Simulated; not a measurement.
Here is a calculation.

Contents of input.yaml:

```yaml
crystal:
  lattice:
    - [4.5667, 0.0, 0.0]
    - [0.0, 4.5667, 0.0]
    - [0.0, 0.0, 4.5667]
  atoms:
    - { symbol: Cs, position: [0.0, 0.0, 0.0] }
    - { symbol: I, position: [0.5, 0.5, 0.5] }
hamiltonian:
  xc: lda
  pseudopotentials: { kind: paw }
kpoints:
  mp_grid: { grid: [6, 6, 6] }
scf:
  occupations: { method: fixed }
output:
  eigenvalues: true
dielectric:
  method: response
```

Potentials or basis: built-in PAW.

Command:

```console
$ dft run input.yaml --threads 2 --pin off --max-ram 5632MiB --backend cpu --events-out ev --progress --plain --runs-dir out
```

Problem. Predict the electronic dielectric tensor (diagonal).

Solution. 3.42.

Problem. Estimate the Born charges (mean of the diagonal).

Solution. Cs +1.32; I -1.32 e.

Problem. Estimate the band gap on the k mesh.

Solution. 3.53 eV, indirect (least direct gap 3.62 eV).

Electronic dielectric tensor:
```
3.42 0.00 0.00
0.00 3.42 0.00
0.00 0.00 3.42
```

Caveat: spin-orbit coupling is left out, which moves the levels of the heavy elements. A k mesh can miss the band edges.

Time and hardware: the run behind this (2 atoms in its input) took 29 s of wall time on 2 threads of Intel Xeon at 2.5 GHz (Skylake/Cascade Lake), with a peak memory of 0.59 GiB. The host was shared, and the program was a development build.
